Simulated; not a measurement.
# CrI2 (Cmc2_1): a single-point run

Wanted: a converged single-point run for CrI2 (Cmc2_1), and a check of what comes out. The structure is shown as the input types it.

Program: an electronic-structure code. Level of theory: DFT PBE, scalar-relativistic, plane waves, PAW. These are calculated values, not measurements.

2 further runs of the same task are left out: 2 that didn't finish. Runs told in other sessions of the task aren't counted.

**1. The system as given**

Symmetry: Cmc2_1, No. 36, orthorhombic system. The conventional cell has a = 4.173 Å, b = 7.009 Å, c = 14.830 Å, α = 90.00°, β = 90.00°, γ = 90.00°. Cr (site symmetry m) is surrounded by 6 I at 2.79 to 2.91 Å. I (site symmetry m) has 3 Cr at 2.79 to 2.91 Å in its first shell of neighbours.

Structure file:

```
CELL_PARAMETERS angstrom
2.08664 -3.50454 0.00000
2.08664 3.50454 0.00000
0.00000 0.00000 14.83043
ATOMIC_POSITIONS crystal
Cr 0.33605 0.66395 0.87960
Cr 0.66395 0.33605 0.37960
I 0.66107 0.33893 0.77087
I 0.33893 0.66107 0.27087
I 0.98890 0.01110 0.48853
I 0.01110 0.98890 0.98853
```

**2. The calculation**

File input.yaml:

```yaml
crystal:
  lattice:
    - [2.086642129, -3.5045447248, 0.0]
    - [2.086642129, 3.5045447248, 0.0]
    - [0.0, 0.0, 14.8304315876]
  atoms:
    - { symbol: Cr, position: [0.3360471269, 0.6639528731, 0.8796004288], spin: 4.0 }
    - { symbol: Cr, position: [0.6639528731, 0.3360471269, 0.3796004288], spin: 4.0 }
    - { symbol: I, position: [0.661065333, 0.338934667, 0.770865395] }
    - { symbol: I, position: [0.338934667, 0.661065333, 0.270865395] }
    - { symbol: I, position: [0.9888982127, 0.0111017873, 0.4885341762] }
    - { symbol: I, position: [0.0111017873, 0.9888982127, -0.0114658238] }
basis:
  ecutwfc: 420
  ecutrho_ratio: 4
kpoints:
  mp_grid: { grid: [8, 8, 2] }
hamiltonian:
  xc: pbe
scf:
  occupations: { method: gaussian, width: 0.05 }
  max_iter: 60
output:
  forces: true
  stress: true
magnetization:
  spin_polarized: true
total_charge: 10
```

Launch:

```sh
$ dft run input.yaml --threads 4 --pin off --max-ram 7168MiB --backend cpu --events-out ev --progress --plain --runs-dir out
```

Q: Will this input give a usable result? If not, why, and what should change?

The run converged and reported no error, with warnings (stability check not made). It gives a largest force of 2.7 eV/Å, which is large; a structure far from rest gives such values too, whatever the setting.

In the input, total_charge is 10. The net charge is not the one intended, so the run treats another number of electrons.

Run again and compare: delete total_charge (the default then holds).

One of the runs behind this (6 atoms in its input, 3 SCF iterations), took 2.8 min of wall time on 4 threads of Arm Neoverse V2, with a peak memory of 2.7 GiB. The host was shared, and the program was a development build.
